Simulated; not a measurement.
**ScCl (R-3m): a single-point run**

The task is a single-point run on ScCl (R-3m). The structure is shown as the input types it.

Method: DFT PBE, scalar-relativistic, plane waves, PAW.

1 further run of the same task is left out (set aside as unsound or not needed). Runs told in other sessions of the task aren't counted.

**1. The starting structure**

Symmetry: R-3m, No. 166, trigonal system. Conventional cell: a = 3.529 Å, b = 3.529 Å, c = 29.013 Å, α = 90.00°, β = 90.00°, γ = 120.00°. Sc (site symmetry 3m) is surrounded by 3 Cl at 2.59 Å. Cl (site symmetry 3m) is surrounded by 3 Sc at 2.59 Å.

As a file:

```
Sc Cl
1.0
     1.76457    1.01877    9.67089
    -1.76457    1.01877    9.67089
     0.00000   -2.03755    9.67089
Sc Cl
2 2
Direct
  0.21056 0.21056 0.21056
  0.78944 0.78944 0.78944
  0.40126 0.40126 0.40126
  0.59874 0.59874 0.59874
```

**2. The run**

input.yaml reads:

```yaml
crystal:
  lattice:
    - [1.764567874302, 1.018773737007, 9.67088984719]
    - [-1.764567874302, 1.018773737007, 9.67088984719]
    - [0.0, -2.037547474689, 9.670889847119]
  atoms:
    - { symbol: Sc, position: [0.2105625885, 0.2105625885, 0.2105625885] }
    - { symbol: Sc, position: [0.7894374115, 0.7894374115, 0.7894374115] }
    - { symbol: Cl, position: [0.4012616322, 0.4012616322, 0.4012616322] }
    - { symbol: Cl, position: [0.5987383678, 0.5987383678, 0.5987383678] }
basis:
  ecutwfc: 420
  ecutrho_ratio: 2
kpoints:
  mp_grid: { grid: [12, 12, 12] }
hamiltonian:
  xc: pbe
scf:
  occupations: { method: gaussian, width: 0.05 }
  max_iter: 75
output:
  forces: true
  stress: true
```

Command:

```bash
dft run input.yaml --threads 2 --pin off --max-ram 2662MiB --backend cpu --events-out ev --progress --plain --runs-dir out
```

Q: Will this input give a usable result? If not, why, and what should change?

This run ends as converged, with warnings (cutoff below recommended). Its log warns: «basis.ecutrho_ratio = 2 (ecutrho = 840 eV) is below the records' recommended 1680 eV»

Look at the input: basis.ecutrho_ratio is 2. What could go wrong: density grid too coarse. The run converged, but that does not make its result sound.

Run again and compare: set basis.ecutrho_ratio to 4.

Time and hardware: of two timed runs behind this (inputs of 4 atoms), the shorter took 16 s of wall time and the longer 77 s, on 2 threads of Arm Neoverse V1. For example: PBE single point, 77 s. The hosts were shared, so the times are rough. The program was a development build.
